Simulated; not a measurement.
NbCo2, 6 atoms in the cell. Symmetry: Fd-3m, No. 227, cubic system. Conventional cell: a = 6.774 Å, b = 6.774 Å, c = 6.774 Å, α = 90.00°, β = 90.00°, γ = 90.00°. Nb (site symmetry -43m) is surrounded by 12 Co at 2.81 Å and 4 Nb at 2.93 Å. Co (site symmetry -3m) is surrounded by 6 Co at 2.39 Å. 

- Program: an electronic-structure code
- Task: single point
- Functional: PBE
- Potentials or basis: built-in PAW
- Cutoff: 420 eV (not typed: the program's choice for these potentials)
- k mesh: 7 × 7 × 7
- Occupations: fermi-dirac, width 0.05 eV
- Spin: collinear spin, ferromagnetic start
- Starting moments: [0.0, 0.0, 2.0, 2.0, 2.0, 2.0] μB

Potentials or basis: built-in PAW.

The run is started by

```sh
$ dft run input.yaml --threads 2 --pin off --max-ram 5120MiB --backend cpu --events-out ev --progress --plain --runs-dir out
```

Hardware: 2 threads of Arm Neoverse V2 (shared host).

Problem. How long does it take, and how much memory?

Solution. Run time: 11 s on 2 threads of Arm Neoverse V2, with other jobs on the host, peak memory 0.5 GiB. Counts: scf iterations 15, plane waves 1471, k points 20, bands 62.
